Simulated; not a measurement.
# CrAgS2 under several functionals and dispersion corrections (calculated)

Starting cell:

```cif
data_structure
_symmetry_space_group_name_H-M 'P 1'
_symmetry_Int_Tables_number 1
_cell_length_a 7.0617
_cell_length_b 7.0617
_cell_length_c 7.0617
_cell_angle_alpha 28.811
_cell_angle_beta 28.811
_cell_angle_gamma 28.811
_cell_volume 72.32
loop_
_atom_site_label
_atom_site_type_symbol
_atom_site_fract_x
_atom_site_fract_y
_atom_site_fract_z
_atom_site_occupancy
Cr1 Cr 0.00078 0.00078 0.00078 1
Ag1 Ag 0.15420 0.15420 0.15420 1
S1 S 0.27303 0.27303 0.27303 1
S2 S 0.73339 0.73339 0.73339 1
```

Plane waves and PAW, scalar-relativistic (no spin–orbit coupling), 8×8×8 k-mesh. Spin-polarised, started with parallel moments of up to 2.9 μB. In the setting of the table the starting cell (space group R3m) has 7.062 × 7.062 × 7.062 Å, angles 28.8 / 28.8 / 28.8°. Each functional was followed to zero pressure with shape and atoms relaxed, then fitted over four more volumes within ±4 % of it.

Question: What cell, stiffness and gap does each give?

Answer: 
| functional | V0 (Å³/atom) | cell | B0 (GPa) | B′ from the pressures | gap on the mesh | largest moment in an atom's sphere (μB) | cutoff (eV) |
| --- | --- | --- | --- | --- | --- | --- | --- |
| revPBE + D4 | 17.30 | 7.062 × 7.062 × 7.062 Å, angles 28.1 / 28.1 / 28.1° | 87 | 4.4 | 0.61 eV | 2.60 | 420 |
| BLYP | 19.76 | 7.237 × 7.237 × 7.237 Å, angles 29.0 / 29.0 / 29.0° | 65 | 4.5 | 0.89 eV | 2.73 | 420 |
| PBE + D4 | 17.61 | 7.037 × 7.037 × 7.037 Å, angles 28.6 / 28.6 / 28.6° | 86 | 4.4 | 0.65 eV | 2.62 | 420 |
| PBEsol | 17.43 | 6.961 × 6.961 × 6.961 Å, angles 28.9 / 28.9 / 28.9° | 89 | 4.3 | 0.53 eV | 2.60 | 420 |
| RPBE + D4 | 17.25 | 7.084 × 7.084 × 7.084 Å, angles 28.0 / 28.0 / 28.0° | 86 | – | 0.61 eV | 2.60 | 420 |

The volumes span 14.6 %, from RPBE + D4 to BLYP. The stiffness doesn't follow the volume steadily: stiffest PBEsol (89 GPa at 17.43 Å³/atom), softest BLYP (65 GPa at 19.76 Å³/atom), yet PBEsol is stiffer than RPBE + D4 in a larger cell (89 against 86 GPa). B′ is left blank where a third-order fit to these five points leaves it in doubt.

Caveats: gaps at these levels are rough, and mostly too small; only parallel moments were run, and the real order may differ, which changes gaps.

Points behind the fit for PBE + D4:

```csv
V (Å³/atom),E − Emin (meV/atom),P (GPa)
16.902,8.16,3.84
17.254,1.97,1.82
17.606,0.00,-0.01
17.958,1.82,-1.63
18.311,7.05,-3.10
```

Time and hardware: 32 of the runs behind this (inputs of 4 atoms) took 8.8 to 28 s of wall time each (median 22 s), on 4 threads of Arm Neoverse V2. For example: PBE single point, 8.8 s; PBEsol fixed-volume relaxation (6 runs), 18 to 27 s each; PBE fixed-volume relaxation, 25 s; BLYP fixed-volume relaxation (6 runs), 16 to 28 s each. Launch command: `dft run input.yaml --threads 4 --pin off --max-ram 8192MiB --backend cpu --events-out ev --progress --plain --runs-dir out`. The times give a sense of scale, and aren't a controlled comparison. The hosts were shared, and the program was a development build.
